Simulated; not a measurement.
Input of a run:

The input input.yaml:

```yaml
crystal:
  lattice:
    - [3.3057012125, 0.0, 0.0]
    - [-1.6528506062, 2.8628212273, 0.0]
    - [0.0, 0.0, 5.2091]
  atoms:
    - { symbol: Zn, position: [0.6666666667, 0.3333333333, 0.003184] }
    - { symbol: Mg, position: [0.3333333333, 0.6666666667, 0.49674] }
    - { symbol: O, position: [0.6666666667, 0.3333333333, 0.389344] }
    - { symbol: O, position: [0.3333333333, 0.6666666667, 0.882732] }
kpoints:
  mp_grid: { grid: [9, 9, 5] }
  band_path:
    path:
      - [0.0, 0.0, 0.0]
      - [0.5, 0.0, 0.0]
      - [0.3333333333, 0.3333333333, 0.0]
      - [0.0, 0.0, 0.0]
      - [0.0, 0.0, 0.5]
      - [0.5, 0.0, 0.5]
      - [0.3333333333, 0.3333333333, 0.5]
      - [0.0, 0.0, 0.5]
    npoints: 10
scf:
  occupations: { method: fermi_dirac, width: 0.05 }
hamiltonian:
  xc: r2scan
  pseudopotentials: { kind: all_electron, lapw: { basis_error: 0.002 } }
output:
  forces: true
  stress: true
  eigenvalues: true
```

Potentials or basis: all-electron LAPW, scalar-relativistic.

The run is started by

```bash
$ dft run input.yaml --threads 2 --pin off --max-ram 6144MiB --backend cpu --events-out ev --progress --plain --runs-dir out
```

**Question.** What does it give for the pressure?

**Answer.** -5.4 GPa.

**Question.** Estimate the band gap on the k mesh.

**Answer.** 2.22 eV, direct.

**Question.** What does it give for the largest force?

**Answer.** 0.117 eV/Å.

Stress tensor (GPa, compression positive):
```
-5.47  0.00  0.00
 0.00 -5.47  0.00
 0.00  0.00 -5.38
```

r2SCAN opens gaps a little over a GGA but as a rule still falls short of measured ones.

Run time: the r2SCAN band structure behind this (4 atoms in its input) took 52 s of wall time on 2 threads of Intel Xeon at 2.7 GHz, with a peak memory of 0.54 GiB. The host was shared with other jobs. The program was a development build.
